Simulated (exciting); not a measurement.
Here is an exciting sodium calculation.

The input input.xml:

```xml
<input>
  <title>In2Au</title>
  <structure speciespath="./" tshift="false" cartesian="true">
    <crystal scale="8.6882204988">
      <basevect>0.000000000000 0.707106781188 0.707106781188</basevect>
      <basevect>0.707106781188 0.000000000000 0.707106781188</basevect>
      <basevect>0.707106781188 0.707106781188 0.000000000000</basevect>
    </crystal>
    <species speciesfile="Au.xml" rmt="2.3">
      <atom coord="0.000000000000 0.000000000000 0.000000000000"/>
    </species>
    <species speciesfile="In.xml" rmt="2.3">
      <atom coord="9.215249446738 9.215249446738 9.215249446738"/>
      <atom coord="3.071749815579 3.071749815579 3.071749815579"/>
    </species>
  </structure>
  <groundstate do="fromscratch" ngridk="5 5 5" rgkmax="9" gmaxvr="14" lmaxapw="10" lmaxmat="10" lmaxvr="8" xctype="GGA_PBE_SOL" stype="Methfessel-Paxton 1" swidth="0.00367493" nempty="60" ValenceRelativity="iora*" epsengy="1e-05" epspot="1e-05" maxscl="60" tforce="true" outputlevel="high" vdWcorrection="TSvdW">
    <spin spinorb="true"/>
  </groundstate>
  <properties>
    <TSvdW/>
  </properties>
</input>
```

Potentials or basis: all-electron LAPW+lo, shipped species files, valence relativity iora*.

Command:

```bash
$ OMP_NUM_THREADS=1 exciting_smp
```

Task: What does it give for the dispersion energy per atom?

Result: -0.464 eV.

Task: Predict the band gap on the k mesh.

Result: None (metal or under the smearing width).

Task: Estimate the density of states at the Fermi level.

Result: 4.37 states/eV per cell.

Caveat: total energies with spin-orbit coupling aren't reliable in this program, so none is listed and the log's shouldn't be used.

Cost: the exciting run behind this (3 atoms in its input) took 5.8 min of wall time on one thread of Arm Neoverse V2. The host was shared, so the time is rough.
